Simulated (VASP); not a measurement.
Wanted: the native input for a VASP 6.6.1 run.

| Property | Result |
| --- | --- |
| Task | relaxation of cell and atoms |
| Functional | PBE |
| Dispersion | D3(BJ) |
| Potentials or basis | VASP PAW PBE potentials, release 64 (Hg, S) |
| Cutoff | 600 eV |
| k mesh | 9 × 9 × 3 |
| Occupations | gaussian, width 0.03 eV |
| Spin | no spin polarisation |
| Further INCAR settings | ALGO = Normal; EDIFF = 1e-07; IBRION = 2; EDIFFG = -0.005; NSW = 90; ISIF = 3 |

The structure of HgS lies in POSCAR:

```
HgS                                     
1.0
    4.1633046923     -0.0000000000      0.0000000000
   -2.0816523461      3.6055276272     -0.0000000000
    0.0000000000      0.0000000000      9.5166968643
  Hg              S             
     3     3
Direct
     0.7105422172023523    0.0000000000000000    0.6666666667000030
     0.0000000000000000    0.7105422172023523    0.3333333332999970
     0.2894577827976476    0.2894577827976476    0.0000000000000000
     0.5010182565488214    0.0000000000000000    0.1666666667000030
     0.0000000000000000    0.5010182565488215    0.8333333332999970
     0.4989817434511786    0.4989817434511783    0.5000000000000000
```

Measurements of this composition are mostly on another form, of space group No. 152.

One way to write it, as run:

INCAR

```
PREC = Accurate
ENCUT = 600
EDIFF = 1E-7
ISMEAR = 0
SIGMA = 0.03
LREAL = F
LASPH = T
NELM = 80
ALGO = Normal
ISIF = 3
LWAVE = F
LCHARG = F
GGA = PE
IVDW = 12
IBRION = 2
NSW = 90
EDIFFG = -0.005
KPAR = 2
```

KPOINTS

```
Automatic mesh
0
Gamma
  9 9 3
```

Potentials or basis: VASP PAW PBE potentials, release 64 (Hg, S).

Launch:

```bash
$ cat potpaw_PBE.64/Hg/POTCAR potpaw_PBE.64/S/POTCAR > POTCAR
$ mpirun -np 2 vasp_std > vasp.out
```

It gave:

```json
{
 "Relaxed volume": "23.82 Å³/atom",
 "Relaxed cell": "a = 4.164 Å, b = 4.164 Å, c = 9.518 Å, α = 90.00°, β = 90.00°, γ = 120.00°",
 "Space group after relaxing (to 0.05 Å)": "P3_221 (No. 154)",
 "Energy gained by relaxing": "0.0 meV/atom",
 "Ionic steps": "3",
 "Pressure after relaxing": "0.0 GPa",
 "Band gap on the k mesh": "1.22 eV, indirect (least direct gap 1.25 eV)",
 "Dispersion energy per atom": "-0.343 eV"
}
```

Caveat: spin-orbit coupling is left out, which moves the levels of the heavy elements; an odd mesh through Γ misses points on the zone boundary, where band edges often lie.

It took 81 s on 2 MPI ranks on Intel(R) Xeon(R) 6975P-C (Granite Rapids), on a shared host, peak memory 0.41 GiB a rank.
